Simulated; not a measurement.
## Hf2AlSi: the effect of functional

The system is Hf2AlSi.

```
Hf Si Al
1.0
     3.82768    0.00000    0.00000
     0.00000    1.89009    5.04267
     0.00000   -1.89009    5.04267
Hf Si Al
2 1 1
Direct
  0.00000 0.14667 0.14667
  0.50000 0.85382 0.85382
  0.00000 0.42117 0.42117
  0.50000 0.57834 0.57834
```

The cell comes from a database or a generator and needn't be the stable form of this composition.

Alike in all runs:

* Program: an electronic-structure code
* Task: band structure
* Potentials or basis: all-electron LAPW, scalar-relativistic
* Basis error allowed: 0.002 eV/atom
* k mesh: 7 × 8 × 8
* Occupations: fermi-dirac, width 0.05 eV
* Spin: no spin polarisation

```csv
functional,cutoff,pressure (GPa),largest force (eV/Å)
PBEsol,196 eV (chosen from the basis error),-4.0,0.10
LDA,197 eV (chosen from the basis error),?,?
r2SCAN,196 eV (chosen from the basis error),-2.0,0.07
```

Q: What does the run with functional LDA give?

A: Pressure -7.3 GPa; largest force 0.12 eV/Å.

Wall time of the runs with 4 atoms in the input: LDA band structure, 83 s; PBEsol band structure, 83 s; r2SCAN band structure, 94 s. They ran on 2 threads of Arm Neoverse V2. This isn't a like-for-like benchmark. The hosts were shared with other jobs. The program was a development build.
